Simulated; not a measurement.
Input and command of a plane-wave DFT calculation:

```yaml
crystal:
  lattice:
    - [4.4440017392, -1.6518649596, 0.0]
    - [4.4440017392, 1.6518649596, 0.0]
    - [-3.6822424675, 0.0, 6.6228937678]
  atoms:
    - { symbol: Nb, position: [0.84014981, 0.84014981, 0.79883344] }
    - { symbol: Nb, position: [0.15985019, 0.15985019, 0.20116656] }
    - { symbol: P, position: [0.59729157, 0.59729157, 0.90151873] }
    - { symbol: P, position: [0.40270843, 0.40270843, 0.09848127] }
    - { symbol: P, position: [0.13267672, 0.13267672, 0.52639047] }
    - { symbol: P, position: [0.86732328, 0.86732328, 0.47360953] }
basis:
  ecutwfc: 420
kpoints:
  mp_grid: { grid: [6, 6, 3] }
hamiltonian:
  xc: pbesol
scf:
  occupations: { method: gaussian, width: 0.01 }
output:
  forces: true
  stress: true
  eigenvalues: true
```

```bash
dft run input.yaml --threads 1 --pin off --max-ram 2560MiB --backend cpu --events-out ev --progress --plain --runs-dir out
```

Processor: Intel(R) Xeon(R) Platinum 8259CL CPU @ 2.50GHz (Skylake/Cascade Lake), 1 thread, on a host shared with other jobs.

**Question.** Estimate time, memory and problem size.

**Answer.** About 5.8 s on 1 thread of Intel(R) Xeon(R) Platinum 8259CL CPU @ 2.50GHz (Skylake/Cascade Lake), on a shared host, peak memory 0.44 GiB. It solves 29 bands at 34 k points (the mesh reduced by symmetry) with about 1899 plane waves, in 6 SCF iterations.
